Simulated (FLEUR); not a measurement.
**K2S under changes of volume**

One of the cells (33.959 Å³/atom); the others are scaled copies at fixed shape and fractional positions:

```
K S
1.0
     0.00000    3.70694    3.70694
     3.70694    0.00000    3.70694
     3.70694    3.70694    0.00000
K S
2 1
Direct
  0.25000 0.25000 0.25000
  0.75000 0.75000 0.75000
  0.00000 0.00000 0.00000
```

The cell is a database's computed one.

```yaml
Program: FLEUR MaX-R8.1 (later development tree)
Functional: PBEsol
Potentials_or_basis: all-electron
Basis: FLAPW
Kmax: 4.1 1/bohr
k_mesh: 6 × 6 × 6
Occupations: fermi-dirac, width 0.05 eV
Spin: no spin polarisation
```

| volume (Å³/atom) | energy over the lowest point (meV/atom) | gap on the mesh (eV) |
| --- | --- | --- |
| 31.921 | 1.77 | 2.42 |
| 32.601 | 0.00 | 2.37 |
| 33.280 | 0.07 | 2.32 |
| 33.959 | 1.80 | 2.27 |
| 34.638 | 4.99 | 2.23 |
| 35.317 | ? | ? |
| 35.997 | 15.20 | 2.14 |

**Question.** What does the run at 35.317 Å³/atom give?

**Answer.** Energy over the lowest point 9.51 meV/atom; gap on the mesh 2.18 eV.

Worked out: A Birch-Murnaghan fit of order 3 (a polynomial in V^(-2/3)) to the other rows has its minimum at 32.91 Å³/atom with B0 = V·E''(V) = 20 GPa and B' = 4.5. It gives 9.50 meV/atom at 35.317 Å³/atom, against the run's 9.51. A straight line through the other rows of the gap, of slope -2.33 eV per unit of ln V, gives 2.18 eV, against the run's 2.18.

Energies are extrapolated to zero smearing.

A mesh can miss the band edges.

Run times: 7 timed runs behind this (PBEsol equation of state; inputs of 3 atoms) took 28 to 36 s of wall time each (median 32 s), on 4 MPI ranks of Arm Neoverse V1. Launch command: `inpgen -f crystal.txt -profile fastHighL; mpirun -n 4 fleur_MPI -pe_per_kpt 1`. The hosts were shared with other jobs, which can slow a run.
